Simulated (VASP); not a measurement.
Wanted: the native input for a VASP 6.6.1 run.

- Task: single point
- Functional: PBE
- Potentials or basis: VASP PAW PBE potentials, release 64 (Ta_pv, Se)
- Cutoff: 520 eV
- k mesh: 9 × 9 × 4
- Occupations: gaussian, width 0.015 eV
- Spin: no spin polarisation
- Further INCAR settings: ALGO = Normal; EDIFF = 1e-06; NBANDS = 18

The structure of TaSe2 lies in POSCAR:

```
TaSe2
1.0
    3.5098476785      0.0000000000      0.0000000000
   -1.7549238393      3.0396172530      0.0000000000
    0.0000000000      0.0000000000      6.5995988500
Ta Se
1 2
Direct
    0.0000000000      0.0000000000      0.0000000000
    0.3333333333      0.6666666667      0.2466072700
    0.6666666667      0.3333333333      0.7533927300
```

The cell is a database's computed one.

One way to write it, as run:

INCAR

```
SYSTEM = TaSe2
PREC     = Accurate       ! precision mode
ENCUT    = 520            ! plane-wave cutoff, eV
EDIFF    = 1E-6           ! SCF threshold, eV
ISMEAR   = 0              ! smearing method
SIGMA    = 0.015          ! smearing width, eV
LREAL    = .FALSE.        ! projectors in reciprocal space
LASPH    = .TRUE.         ! aspherical terms in the spheres
NELM     = 80             ! most SCF steps
ALGO     = Normal         ! electronic algorithm
ISIF     = 2              ! what is computed and relaxed
LWAVE    = .FALSE.        ! write WAVECAR
LCHARG   = .TRUE.         ! write CHGCAR
GGA      = PE             ! functional
LELF     = .TRUE.         ! ELF
LVHAR    = .TRUE.       
NBANDS   = 18             ! bands
```

KPOINTS

```
regular mesh
0
G
  9 9 4
  0 0 0
```

Potentials or basis: VASP PAW PBE potentials, release 64 (Ta_pv, Se).

Command:

```console
$ cat potpaw_PBE.64/Ta_pv/POTCAR potpaw_PBE.64/Se/POTCAR > POTCAR
$ mpirun -np 1 vasp_std > vasp.out
```

Results of the run:

* Pressure: 1.4 GPa
* Largest force: 0.340 eV/Å
* Band gap on the k mesh: none (metal or under the smearing width)

Caveat: this functional lacks dispersion, which binds the layers, so the pressure and a relaxed spacing across them are unreliable.

It took 44 s on 1 thread of Intel(R) Xeon(R) Platinum 8488C (Sapphire Rapids), on a shared host, peak memory 0.21 GiB.
